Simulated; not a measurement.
## Deforming LaP

```
La P
1.0
     0.00000    3.01250    3.01250
     3.01250    0.00000    3.01250
     3.01250    3.01250    0.00000
La P
1 1
Direct
  0.00000 0.00000 0.00000
  0.50000 0.50000 0.50000
```

Atoms are numbered in the order listed.

The cell is COD entry 1538844, as deposited and not checked against the literature; nothing was relaxed.

Spin–orbit coupling is left out, though it moves levels of the heavy atoms by tenths of an eV or more.

Method: DFT, PBE, all-electron PAW with datasets made for the crystal, scalar-relativistic.

Settings: a Γ-centred 10×10×10 k mesh, Fermi–Dirac smearing of 0.03 eV, cutoff 260 eV (chosen by the program for this cell), no spin polarisation.

The unchanged cell is at 1.06 GPa.

In a metal, stresses and small energies carry noise from the k mesh.

x, y and z are the Cartesian axes of the cell as listed; fractional coordinates follow a strain, and an engineering shear is twice the off-diagonal strain component.

**Question.** One change gave: energy change +5 meV/atom; stress change (xx, yy, zz, yz, xz, xy) -0.01, -0.01, -0.04, 0.00, 0.00, 1.32 GPa, compression positive. Which change was it?
A. xy engineering shear strain of -4 %
B. z strained by +3 % at fixed volume
C. atom 2 (P) moved by (0.0000, 0.0000, 0.0800) Å

**Answer.** A. For z strained by +3 % at fixed volume: energy change +15 meV/atom; stress change (xx, yy, zz, yz, xz, xy) 2.31, 2.31, -3.63, 0.00, 0.00, 0.00 GPa, compression positive. For atom 2 (P) moved by (0.0000, 0.0000, 0.0800) Å: energy change +4 meV/atom; stress change (xx, yy, zz, yz, xz, xy) -0.10, -0.10, 0.45, 0.00, 0.00, 0.00 GPa, compression positive; change of the force on P2 (0.000, 0.000, -0.205) eV/Å.

**Question.** What force constant does this one finite step give for P2 along its displacement (all its periodic images move with it)?

**Answer.** k = −ΔF·u/|u|² = 2.56 eV/Å², so the force pulls the atom back.

Cost: 4 timed runs behind this (inputs of 2 atoms) took 5.3 to 12 s of wall time each, on one thread of AMD EPYC 9R45 (Zen 5) or Arm Neoverse V1. Launch command: `dft run input.yaml --threads 1 --pin off --max-ram 2048MiB --backend cpu --events-out ev --progress --plain --runs-dir out`. The hosts were shared, and the program was a development build.
